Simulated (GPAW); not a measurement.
# GaP (F-43m) in GPAW: notebook

Aim: see how the results for GaP move with the level of theory and the settings. Levels: TASK, r2SCAN, revTPSS. Tasks: equation of state, band structure.

All numbers are computed with GPAW 26.7.0; they aren't measurements. Logs are shortened: lines on timing, memory, paths and dates and some standing lists are left out, and cuts for length are marked. The log counts tension as positive stress, the text compression.

**What was measured.**

From “Stacking defects in GaP nanowires: Electronic structure and optical properties”, 2018, arxiv:1810.01194, for a bulk crystal of GaP at 10 K: band gap 2.34 eV (indirect).

The results are compared with them further down.

### Step 1. The crystal as given

The structure is cubic, space group F-43m (No. 216). Conventional cell: a = 5.451 Å, b = 5.451 Å, c = 5.451 Å, α = 90.00°, β = 90.00°, γ = 90.00°. Around Ga (site symmetry -43m) lie 4 P at 2.36 Å. Around P (site symmetry -43m) lie 4 Ga at 2.36 Å.

### Step 2. Equation of state, TASK

run.py reads:

```python
from ase.eos import EquationOfState
from ase.io import Trajectory, read
from ase.units import GPa
from gpaw import GPAW, PW

atoms = read('GaP.xyz')

traj = Trajectory('eos.traj', 'w')
volumes, energies = [], []
for x in [0.94, 0.96, 0.98, 1.0, 1.02, 1.04, 1.06]:
    a = atoms.copy()
    a.set_cell(atoms.cell * x**(1 / 3), scale_atoms=True)
    calc = GPAW(mode=PW(600),
                xc='MGGA_X_TASK+LDA_C_PW',
                kpts={'size': (8, 8, 8), 'gamma': True},
                occupations={'name': 'fermi-dirac', 'width': 0.05},
                nbands=11,
                convergence={'density': 1e-05, 'energy': 1e-05},
                maxiter=150,
                txt=f'eos-{x:.2f}.txt')
    a.calc = calc
    energies.append(a.get_potential_energy(force_consistent=True))
    volumes.append(a.get_volume())
    p = -a.get_stress()[:3].mean() / GPa
    calc.write(f'eos-{x:.2f}.gpw')
    traj.write(a)
    print(f'{x:.2f} {volumes[-1]:10.4f} A^3 {energies[-1]:14.6f} eV {p:9.3f} GPa', flush=True)

v0, e0, B = EquationOfState(volumes, energies, eos='birchmurnaghan').fit()
print(f'V0 = {v0:.4f} A^3, E0 = {e0:.6f} eV, B0 = {B / GPa:.2f} GPa')
```

GaP.xyz reads:

```xyz
2
Lattice="0.0000000000 2.7252500000 2.7252500000 2.7252500000 0.0000000000 2.7252500000 2.7252500000 2.7252500000 0.0000000000" Properties=species:S:1:pos:R:3 pbc="T T T"
Ga     0.0000000000      0.0000000000      0.0000000000
P      4.0878750000      4.0878750000      4.0878750000
```

Potentials or basis: GPAW PAW data sets (gpaw-data 1.2.1), pw.

Launch:

```sh
$ OMP_NUM_THREADS=1 python run.py
```

The program printed:

```text
__  _  _
 | _ |_)|_||  |
 |__||  | ||/\| - 26.7.0

Input parameters:
  mode=PW(ecut=600.0),
  convergence={'density': 1e-05, 'energy': 1e-05},
  kpts=MonkhorstPack(size=(8, 8, 8), gamma=True),
  maxiter=150,
  nbands=11,
  occupations=Occupations(name='fermi-dirac', width=0.05),
  xc=XC(name='MGGA_X_TASK+LDA_C_PW')

Diagonalizing LCAO Hamiltonian
Converting LCAO to pw mode

                    P

       Ga

Atoms  # Å, Bohr magnetons
|   | symbol |        x |        y |        z |    initial magnetic moments |
|---|--------|----------|----------|----------|-----------------------------|
| 0 |     Ga | 0.000000 | 0.000000 | 0.000000 | ( 0.0000,  0.0000,  0.0000) |
| 1 |      P | 4.004426 | 4.004426 | 4.004426 | ( 0.0000,  0.0000,  0.0000) |

Unit cell  # Å
| periodic |        x |        y |        z |  lengths |    angles |
|----------|----------|----------|----------|----------|-----------|
|      yes | 0.000000 | 2.669617 | 2.669617 | 3.775409 | 60.000000 |
|      yes | 2.669617 | 0.000000 | 2.669617 | 3.775409 | 60.000000 |
|      yes | 2.669617 | 2.669617 | 0.000000 | 3.775409 | 60.000000 |

Number of symmetries: 24
Symmetry operations  # r_c * U_cc + t_c -> r_c
|    | kind |            matrix            |
|----|------|------------------------------|
|  0 |  E   |  1, 0, 0,  0, 1, 0,  0, 0, 1 |
|  1 |  σ   |  1, 0, 0,  0, 0, 1,  0, 1, 0 |
|  2 |  σ   |  1, 0,-1,  0, 1,-1,  0, 0,-1 |
|  3 |  C3  |  1, 0,-1,  0, 0,-1,  0, 1,-1 |
|  4 |  C3  |  1,-1, 0,  0,-1, 1,  0,-1, 0 |
|  5 |  σ   |  1,-1, 0,  0,-1, 0,  0,-1, 1 |
|  6 |  σ   |  0, 1, 0,  1, 0, 0,  0, 0, 1 |
|  7 |  C3  |  0, 1, 0,  0, 0, 1,  1, 0, 0 |
|  8 |  C2  |  0, 1,-1,  1, 0,-1,  0, 0,-1 |
|  9 |  S4  |  0, 1,-1,  0, 0,-1,  1, 0,-1 |
| 10 |  C3  |  0, 0, 1,  1, 0, 0,  0, 1, 0 |
| 11 |  σ   |  0, 0, 1,  0, 1, 0,  1, 0, 0 |
| 12 |  S4  |  0, 0,-1,  1, 0,-1,  0, 1,-1 |
| 13 |  C3  |  0, 0,-1,  0, 1,-1,  1, 0,-1 |
| 14 |  S4  |  0,-1, 1,  1,-1, 0,  0,-1, 0 |
| 15 |  C2  |  0,-1, 1,  0,-1, 0,  1,-1, 0 |
| 16 |  C3  |  0,-1, 0,  1,-1, 0,  0,-1, 1 |
| 17 |  S4  |  0,-1, 0,  0,-1, 1,  1,-1, 0 |
| 18 |  S4  | -1, 1, 0, -1, 0, 1, -1, 0, 0 |
| 19 |  C3  | -1, 1, 0, -1, 0, 0, -1, 0, 1 |
| 20 |  C3  | -1, 0, 1, -1, 1, 0, -1, 0, 0 |
| 21 |  S4  | -1, 0, 1, -1, 0, 0, -1, 1, 0 |
| 22 |  σ   | -1, 0, 0, -1, 1, 0, -1, 0, 1 |
| 23 |  C2  | -1, 0, 0, -1, 0, 1, -1, 1, 0 |

BZ-sampling:
  Number of BZ points: 512
  Number of IBZ points: 29

  Monkhorst-Pack size: [8, 8, 8]
  Monkhorst-Pack shift: [0.0625, 0.0625, 0.0625]

K-points  # in reciprocal-cell coordinates
|     |                                coordinates |     weight |
|-----|--------------------------------------------|------------|
|   0 | (  0.00000000,   0.00000000,   0.00000000) | 0.00195312 |
|   1 | (  0.12500000,   0.12500000,   0.00000000) | 0.01171875 |
|   2 | (  0.12500000,   0.12500000,   0.12500000) | 0.01562500 |
|   3 | (  0.25000000,   0.12500000,   0.12500000) | 0.02343750 |
|   4 | (  0.25000000,   0.25000000,   0.00000000) | 0.01171875 |
|   5 | (  0.25000000,   0.25000000,   0.12500000) | 0.04687500 |
|   6 | (  0.25000000,   0.25000000,   0.25000000) | 0.01562500 |
|   7 | (  0.37500000,   0.25000000,  -0.37500000) | 0.04687500 |
|   8 | (  0.37500000,   0.25000000,   0.12500000) | 0.04687500 |
|   9 | (  0.37500000,   0.25000000,   0.25000000) | 0.04687500 |
| ... |                                            |            |
|  28 | (  0.50000000,   0.50000000,   0.50000000) | 0.00781250 |

Plane wave coefficients: 1287
Cutoff: 600.0 eV

Spin-components: 1 (collinear spins)
Bands:           11
Projectors:      10
Spin-degeneracy: 2
Datatype:        complex128

Parallelization:
  kpt:    1
  domain: 1
  band:   1

Density:
  Valence electrons: 8.0
  Components: 1
  Grid points: [24 24 24]
  Charge: 0.0  # |e|

Potential:
  Grid points: [24 24 24]

species:
  Ga:
    name:    Gallium
    Z:       31.0
    valence: 3
    core:    28
    charge:  0.0  # [|e|]
    compensation charges:
      type: gauss
      rc: 0.37  # [Å]
      lmax: 2
    cutoffs:
      filter: 2.06  # [Å]
      core: 4.17  # [Å]
    projectors
    | kind |    occ | energy [eV] | rcut [Å] |
    |------|--------|-------------|----------|
    |   4s |  2.000 |      -8.945 |    1.164 |
    |   4p |  1.000 |      -2.580 |    1.164 |
    |    s |        |      18.266 |    1.164 |
    |    p |        |      24.631 |    1.164 |
    |    d |        |       0.000 |    1.164 |

    Using partial waves for Ga as LCAO basis

  P:
    name:    Phosphorus
    Z:       15.0
    valence: 5
    core:    10
    charge:  0.0  # [|e|]
    compensation charges:
      type: gauss
      rc: 0.30  # [Å]
      lmax: 2
    cutoffs:
      filter: 1.69  # [Å]
      core: 1.81  # [Å]
    projectors
    | kind |    occ | energy [eV] | rcut [Å] |
    |------|--------|-------------|----------|
    |   3s |  2.000 |     -13.968 |    0.953 |
    |   3p |  3.000 |      -5.506 |    0.953 |
    |    s |        |      13.244 |    0.953 |
    |    p |        |      21.705 |    0.953 |
    |    d |        |       0.000 |    0.953 |

    Using partial waves for P as LCAO basis

Reference energy: -62187.585188  # eV

eigensolver:
  PPCG
  Converge bands: occupied
  niter=2

density mixing:
  MSR1-Mixer
  Pratt-step length: 0.05
  Maximum mixing coefficient: 0.75
  Old densities: 10
  SVD Regularization: 0.005
  Good broyden scale: 1.0
  Trust region scale: 1.0
  Backstep threshold: 4.0
  History deletion threshold: 6.0
  Fourier metric: weight=20.0, sigma=0.015

occupation numbers:
  Fermi-Dirac:
    width: 0.0500  # eV

poisson solver:
  ecut: 4800.0  # eV

xc functional:
  name: MGGA_X_TASK+LDA_C_PW with 2 nearest neighbor stencil

convergence criteria:
- Maximum integral of absolute [dens]ity change: 1e-05 electrons / valence electron
- Maximum [total energy] change in last 3 cyles: 1e-05 eV / valence electron
- Maximum integral of absolute [eigenst]ate change: 4e-08 eV^2 / valence electron
maximum number of iterations: 150

SCF iterations
|iter     | |      energy | eigst |  dens |
|---------|-|-------------|-------|-------|
|iter:   1| |   -0.632154 | -0.14 |       |
|iter:   2| |    3.701202 | -0.99 | -0.90 |
|iter:   3| |-21723.853101 | +3.73 | -0.87 |
|iter:   4| |    7.569711 | +2.03 | +1.38 |
|iter:   5| |    3.459585 | +0.43 | -0.69 |
|iter:   6| |    3.395753 | -1.65 | -1.38 |
|iter:   7| |    3.397954 | -2.99 | -1.79 |
|iter:   8| |    3.397125 | -4.03 | -2.33 |
|iter:   9| |    3.397066 | -4.88 | -2.68 |
|iter:  10| |    3.397060c| -6.45 | -3.18 |
|iter:  11| |    3.397058c| -6.72 | -3.48 |
|iter:  12| |    3.397058c| -7.67c| -3.91 |
|iter:  13| |    3.397058c| -8.26c| -4.24 |
|iter:  14| |    3.397058c| -7.67c| -4.64 |
|iter:  15| |    3.397058c| -8.47c| -5.35c|

Converged in 15 steps
Energy contributions relative to reference atoms: (reference = -62187.585188)

Energy contributions:
  Kinetic:          24.403277
  Coulomb:         -19.904813
  Zero:             -0.044060
  External:          0.000000
  Xc:               -1.057346
  Entropy:          -0.000000
  Spinorbit:         0.000000
  ----------------------------
  Free energy:       3.397058
  Extrapolated:      3.397058

dipole moment: (-10.493667, -10.493667, -10.493667)  # |e|*Ang

Fermi level: 6.472
Eigenvalues  # (at kpt = [0.000, 0.000, 0.000])
| band index |      eig [eV] | occ [0-2] |
|------------|---------------|-----------|
|          0 |        -8.783 |     2.000 |
|          1 |         5.404 |     2.000 |
|          2 |         5.404 |     2.000 |
|          3 |         5.404 |     2.000 |
|          4 |         9.253 |     0.000 |
|          5 |         9.945 |     0.000 |
|          6 |         9.945 |     0.000 |
|          7 |         9.945 |     0.000 |
|          8 |        16.196 |     0.000 |
|          9 |        16.196 |     0.000 |
|         10 |        17.069 |     0.000 |

Gap: 2.307 eV
Transition (v -> c):
  (s=0, k=0, n=3, [0.00, 0.00, 0.00]) -> (s=0, k=12, n=4, [0.38, 0.38, 0.00])
Direct/indirect transitions are different
Direct gap: 3.849 eV
Transition at: (s=0, k=0, n=3, [0.00, 0.00, 0.00])

Stress tensor  # eV/Ang^3
|         x |         y |         z |
|-----------|-----------|-----------|
| -0.081334 |  0.000000 |  0.000000 |
|  0.000000 | -0.081334 |  0.000000 |
|  0.000000 |  0.000000 | -0.081334 |

# Writing to eos-0.94.gpw (mode='')
```

Run time: 3.8 min. Hardware: 1 thread of Intel Xeon Platinum 8488C (Sapphire Rapids), shared host; peak memory 0.55 GiB.

Results:

```yaml
Equilibrium_volume: "21.49 Å³/atom (rough: see the caveat)"
Bulk_modulus: 82 GPa (rough)
```

Energy against volume, from the lowest point:
```csv
volume (Å³/atom),energy (meV/atom)
19.026,89.83
19.431,60.39
19.836,37.55
20.240,20.65
20.645,9.11
21.050,2.38
21.455,0.00
```

Caveat: the data sets keep Ga 3d, Li 1s and Be 1s frozen, and some such compounds lay over 1.5 % in volume off other programs; the minimum lies near or beyond the end of the volumes run; the PAW data sets were made with another functional, which shifts forces and pressure a little.

(Part 1 of 2 ends here.)
